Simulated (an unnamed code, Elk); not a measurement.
Do two all-electron codes agree on HgSe?

```xyz
2
Lattice="0.0000 3.0360 3.0360 3.0360 0.0000 3.0360 3.0360 3.0360 0.0000" Properties=species:S:1:pos:R:3 pbc="T T T"
Hg    0.0000    0.0000    0.0000
Se    4.5540    4.5540    4.5540
```

Atoms are numbered in the order listed.

The cell is COD entry 1538962, as deposited and not checked against the literature; nothing was relaxed.

Spin–orbit coupling is left out, though it moves levels of the heavy atoms by tenths of an eV or more.

All numbers are computed: DFT, PBE, all-electron LAPW, scalar-relativistic (unnamed code); DFT, PBE, all-electron APW+lo, Dirac cores, scalar-relativistic bands (Elk 11.2.3 with local patches).

For LAPW: a Γ-centred 9×9×9 k mesh, Fermi–Dirac smearing of 0.02 eV, basis error target 0.25 meV/atom, no spin polarisation. Elk uses a Γ-centred 8×8×8 k mesh, Fermi–Dirac smearing of 0.0136 eV, R·Kmax = 8 on the mean sphere radius, lmax = 10.

Levels are in eV from the Fermi level of each run, named by the unnamed code's filling and matched by band index.

Task: Give the gap or its absence and band levels at some symmetry points as each program finds them.

Result: Gap: none at this level of theory (metallic, semimetallic, or a small gap that the functional closes).
| quantity | unnamed code | Elk | difference |
| --- | --- | --- | --- |
| third level below zero at W (-0.500, -0.250, 0.250) | -5.333 | -5.338 | -0.005 |
| highest filled level at W (-0.500, -0.250, 0.250) | -2.450 | -2.445 | +0.005 |
| lowest empty level at W (-0.500, -0.250, 0.250) | 3.625 | 3.620 | -0.005 |
| third empty level at W (-0.500, -0.250, 0.250) | 6.085 | 6.092 | +0.007 |
| third level below zero at Γ (0.000, 0.000, 0.000) | -0.014 | -0.009 | +0.005 |
| lowest empty level at Γ (0.000, 0.000, 0.000) | 5.480 | 5.480 | 0.000 |
| third level below zero at L (0.000, 0.000, 0.500) | -5.556 | -5.558 | -0.002 |
| highest filled level at L (0.000, 0.000, 0.500) | -0.997 | -0.994 | +0.003 |
| lowest empty level at L (0.000, 0.000, 0.500) | 1.109 | 1.106 | -0.003 |
| third empty level at L (0.000, 0.000, 0.500) | 6.251 | 6.256 | +0.005 |

Task: How closely do the listed levels (all under 8 eV) agree, and where least?

Result: On average within 4 meV; the largest difference is 7 meV, for the third empty level at W (-0.500, -0.250, 0.250). Mesh, smearing or basis can differ between the runs, so the differences give a measure of numerical error and don't rank the programs.

Wall times with 2 atoms in the input: unnamed code, 40 s on one thread (processor not recorded). Some hosts were shared, so the times are rough. The unnamed code was a development build.
